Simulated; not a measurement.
A run of the program:

File input.yaml:

```yaml
crystal:
  lattice:
    - [-2.1183862774, 2.1183862774, 4.9763781009]
    - [2.1183862774, -2.1183862774, 4.9763781009]
    - [2.1183862774, 2.1183862774, -4.9763781009]
  atoms:
    - { symbol: Eu, position: [0.0, 0.0, 0.0], spin: 7.0 }
    - { symbol: Pd, position: [0.75, 0.25, 0.5] }
    - { symbol: Pd, position: [0.25, 0.75, 0.5] }
    - { symbol: Si, position: [0.37845284, 0.37845284, 0.0] }
    - { symbol: Si, position: [0.62154716, 0.62154716, 0.0] }
hamiltonian:
  xc: lda
  pseudopotentials: { kind: paw }
magnetization:
  spin_polarized: true
kpoints:
  mp_grid: { grid: [9, 9, 9] }
scf:
  occupations: { method: fermi_dirac, width: 0.05 }
  n_extra_bands: 12
output:
  forces: true
  stress: true
  eigenvalues: true
  dos: { projected: true, de: 0.05, nscf_kmesh: { grid: [14, 14, 14] } }
```

Potentials or basis: built-in PAW.

Command:

```bash
$ dft run input.yaml --threads 2 --pin off --max-ram 5632MiB --backend cpu --events-out ev --progress --plain --runs-dir out
```

Hardware: 2 threads of Intel(R) Xeon(R) Platinum 8488C (Sapphire Rapids) (shared host).

Task: How long does it take, and how much memory?

Result: Run time: 49 s on 2 threads of Intel(R) Xeon(R) Platinum 8488C (Sapphire Rapids), with other jobs on the host, peak memory 1 GiB. Counts: scf iterations 13, plane waves 1729, k points 75, bands 43.
